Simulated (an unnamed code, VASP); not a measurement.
# One calculation of TaS2, two programs

File INCAR:

```
SYSTEM = TaS2
PREC = Accurate
ENCUT = 520
EDIFF = 1E-6
ISMEAR = 0
SIGMA = 0.012
LREAL = .False.
LASPH = .True.
NELM = 80
ALGO = Fast
ISIF = 2
LWAVE = .False.
LCHARG = .True.
GGA = PE
LELF = .True.
LVHAR = .True.
```

KPOINTS

```
regular mesh
0
Gamma
  9 9 5
  0 0 0
```

The input POSCAR:

```
TaS2
1.0
    3.3500000000      0.0000000000      0.0000000000
   -1.6750000000      2.9011851027      0.0000000000
    0.0000000000      0.0000000000      5.8600000000
Ta S
1 2
Direct
    0.0000000000      0.0000000000      0.0000000000
    0.6666666667      0.3333333333      0.7500000000
    0.3333333333      0.6666666667      0.2500000000
```

input.yaml

```yaml
crystal:
  lattice:
    - [3.35, 0.0, 0.0]
    - [-1.675, 2.9011851027, 0.0]
    - [0.0, 0.0, 5.86]
  atoms:
    - { symbol: Ta, position: [0.0, 0.0, 0.0] }
    - { symbol: S, position: [0.6666666667, 0.3333333333, 0.75] }
    - { symbol: S, position: [0.3333333333, 0.6666666667, 0.25] }
hamiltonian:
  xc: pbe
  pseudopotentials: { kind: paw }
kpoints:
  mp_grid: { grid: [9, 9, 5] }
scf:
  occupations: { method: gaussian, width: 0.012 }
output:
  forces: true
  stress: true
  eigenvalues: true
```

Alike in both runs: task single point; functional PBE; k mesh 9 × 9 × 5; occupations gaussian, width 0.012 eV; no spin polarisation.

|  | VASP | unnamed code |
| --- | --- | --- |
| version | VASP 6.6.1 | unnamed code |
| potentials or method | VASP PAW PBE potentials, release 64 (Ta_pv, S) | unnamed-code PAW |
| plane-wave cutoff (eV) | 520 | 420 |
| valence electrons in the cell | 23 | 25 |

|  | VASP | unnamed code | unnamed code less VASP |
| --- | --- | --- | --- |
| gap on the k mesh at the Fermi level (eV) | none | none | - |
| pressure (GPa) | 9.1 | 9.1 | +0.01 |
| largest component of the traceless stress (GPa) | 3.45 | 3.38 | -0.069 |
| rms of the force components (eV/Å) | 0.597 | 0.591 | -0.0060 |

Atom by atom the forces differ by 0.006 eV/Å (rms over components). A gap of «none» marks a metal or a gap that the smearing closes. The two sets of potentials don't hold the same shells in valence.

Caveats: this functional lacks dispersion, which binds the layers, so the pressure and a relaxed spacing across them are unreliable; forces of over 1 eV/Å show positions far from the minimum, so gaps and moduli don't describe the material at rest. Spin-orbit coupling is left out, which matters for the levels of Ta.

Run times:

- unnamed code: 2 s of wall time on 2 threads of an Intel Xeon at 2.7 GHz, started by `dft run input.yaml --threads 2 --pin off --max-ram 5632MiB --backend cpu --events-out ev --progress --plain --runs-dir out`.

Each time is that of a single run on a shared host, so it is rough. A run may also have computed things that aren't shown. The unnamed code was a development build.
